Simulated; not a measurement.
These are results of an electronic-structure code, DFT PBE, scalar-relativistic, plane waves, PAW, not measurements. All cells share a 420 eV cutoff and Γ-centred k meshes spaced at most about 0.3 Å⁻¹ (about 0.25 or finer for metals, 2π included). Collinear spin in cells that started with moments and kept them past the coarse steps, no spin elsewhere.

These are static total energies at zero pressure.

Two relaxed structures of FeGe:

A. (site moments Fe 1.7 μB)

Space group P-6m2 (No. 187). a = 2.992 Å, b = 2.992 Å, c = 3.486 Å, α = 90.00°, β = 90.00°, γ = 120.00°
| atom | site | symmetry | x | y | z |
| --- | --- | --- | --- | --- | --- |
| Fe | 1f | -6m2 | 0.6667 | 0.3333 | 0.5000 |
| Ge | 1a | -6m2 | 0.0000 | 0.0000 | 0.0000 |

B. (site moments Fe 2.2 μB)

Space group Fm-3m (No. 225). a = 4.946 Å, b = 4.946 Å, c = 4.946 Å, α = 90.00°, β = 90.00°, γ = 90.00°
```csv
atom,site,symmetry,x,y,z
Fe,4a,m-3m,0.0000,0.0000,0.0000
Ge,4b,m-3m,0.5000,0.0000,0.0000
```

Question: Which form is favoured at zero pressure, and by what margin per atom?

Answer: A is lower, by 0.37 eV/atom. A has the tungsten carbide type, space group P-6m2 (No. 187), 13.5 Å³/atom and no gap on its mesh; B has the rock salt type, space group Fm-3m (No. 225), 15.1 Å³/atom and no gap. The denser one is the lower, and pressure would at first widen the difference. In A, Fe is surrounded by 6 Ge at 2.45 Å; around Ge lie 6 Fe at 2.45 Å. In B, Fe is surrounded by 6 Ge at 2.47 Å; around Ge lie 6 Fe at 2.47 Å. Both come from invented guesses. A third cell relaxed alike, in P6/mmm (a Materials Project cell), lies 130 meV/atom below the lower of the two.

The magnetic state reached may not be the lowest. Cells relaxed within their symmetry can be saddle points. Some candidate types were left out of the draw beforehand, so a known form may be missing.

Timing: 3 of the runs behind this (PBE cell relaxation; inputs of 2 to 6 atoms) took 2.1 to 18 min of wall time each, on one thread of Intel Xeon at 2.5 GHz (Skylake/Cascade Lake). Launch command: `dft run input.yaml --threads 1 --pin off --max-ram 2560MiB --backend cpu --events-out ev --progress --plain --runs-dir out`. The hosts were shared, so the times are rough. The program was a development build.
